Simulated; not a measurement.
## CuCl: deformation potentials from a series

```yaml
crystal:
  lattice:
    - [0.00000, 2.71010, 2.71010]
    - [2.71010, 0.00000, 2.71010]
    - [2.71010, 2.71010, 0.00000]
  atoms:
    - { symbol: Cu, position: [0.00000, 0.00000, 0.00000] }
    - { symbol: Cl, position: [0.75000, 0.75000, 0.75000] }
```

Atoms are numbered in the order listed.

The conventional cell has a = 5.420 Å, b = 5.420 Å, c = 5.420 Å, α = 90.00°, β = 90.00°, γ = 90.00°. Around Cu (atom 1) lie 4 Cl at 2.35 Å. Around Cl (atom 2) lie 4 Cu at 2.35 Å.

The geometry is COD entry 9013925, unchecked; take it as a test cell.

Level of theory: DFT, LDA, all-electron LAPW, scalar-relativistic.

Sampling and basis: a Γ-centred 13×13×13 k mesh, Fermi–Dirac smearing of 0.05 eV, basis error target 0.25 meV/atom, no spin polarisation.

The strain is applied along the Cartesian axes of the cell as listed (the other components stay zero). Fractional coordinates are held (clamped ions).

Only quantities that a quadratic follows smoothly over the whole series are listed; rougher ones are left out.

| εzz | direct gap at Γ, from the mean of the top three filled levels (eV) | singlet less doublet of the top filled triplet at Γ (eV) |
| --- | --- | --- |
| -0.0200 | 0.428 | 0.026 |
| 0.0000 | 0.390 | 0.000 |
| 0.0100 | 0.373 | -0.013 |
| 0.0200 | 0.356 | -0.026 |

Task: Fit the series and give the slopes at zero strain.

Result: Least-squares fits y = p0 + p1 x + p2 x² to the rows give direct gap at Γ, from the mean of the top three filled levels (eV): p1 = -1.8, p2 = 4.5; singlet less doublet of the top filled triplet at Γ (eV): p1 = -1.3, p2 = 1.5e-14. Without spin–orbit coupling the singlet lies 3b(εzz − εxx) above the doublet in the usual convention, so the shear deformation potential is b = -0.43 eV.

Task: One run, at εzz = -0.0100, is withheld. Predict its row.

Result: The fits give 0.409, 0.013; the run gave 0.408, 0.013.

Run times: 5 timed runs behind this (inputs of 2 atoms) took 38 to 42 s of wall time each (median 40 s), on one thread of Arm Neoverse V2 or Intel Xeon 6975P-C (Granite Rapids). Launch command: `dft run input.yaml --threads 1 --pin off --max-ram 3072MiB --backend cpu --events-out ev --progress --plain --runs-dir out`. The hosts were shared, so the times are rough. The program was a development build.
